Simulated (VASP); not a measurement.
The system is BaO2.

```
CELL_PARAMETERS angstrom
-1.90080 1.90080 3.38930
1.90080 -1.90080 3.38930
1.90080 1.90080 -3.38930
ATOMIC_POSITIONS crystal
Ba 0.00000 0.00000 0.00000
O 0.60930 0.60930 0.00000
O 0.39070 0.39070 0.00000
```

| Quantity | Value |
| --- | --- |
| Program | VASP 6.6.1 |
| Task | single point |
| Functional | PBE |
| Potentials or basis | VASP PAW PBE potentials, release 64 (Ba_sv, O) |
| Cutoff | 520 eV |
| k mesh | 10 × 10 × 10 |
| Occupations | fermi-dirac, width 0.05 eV |
| Spin | no spin polarisation |

On this cell: pressure 5.1 GPa; largest force 0.285 eV/Å; band gap on the k mesh 2.16 eV, direct.

The same run follows on a disturbed copy (atoms moved at random, drawn with an rms of 0.05 Å):

```
CELL_PARAMETERS angstrom
-1.90080 1.90080 3.38930
1.90080 -1.90080 3.38930
1.90080 1.90080 -3.38930
ATOMIC_POSITIONS crystal
Ba 0.01543 0.00046 0.01551
O 0.62127 0.61583 0.00499
O 0.40113 0.39924 0.01494
```

Problem. What changes?

Solution. The energy moves by +2.3 meV/atom; pressure 4.3 GPa; largest force 0.532 eV/Å; band gap on the k mesh 2.30 eV, direct.

Forces on the atoms (eV/Å):
```
Ba   0.035 -0.093  0.110
O    0.014  0.057 -0.528
O   -0.050  0.036  0.419
```

Stress tensor (GPa, compression positive):
```
 4.55 -0.02  0.17
-0.02  4.54  0.07
 0.17  0.07  3.80
```

Caveats: spin-orbit coupling is left out, which moves the levels of the heavy elements.

A k mesh can miss the band edges.

Of two timed runs behind this (PBE single point; inputs of 3 atoms), the shorter needed 2.3 min of wall time and the longer 10 min, on one MPI rank of Intel Xeon Platinum 8488C (Sapphire Rapids). Launch command: `mpirun -np 1 vasp_std > vasp.out`. The hosts were shared with other jobs, which can slow a run.
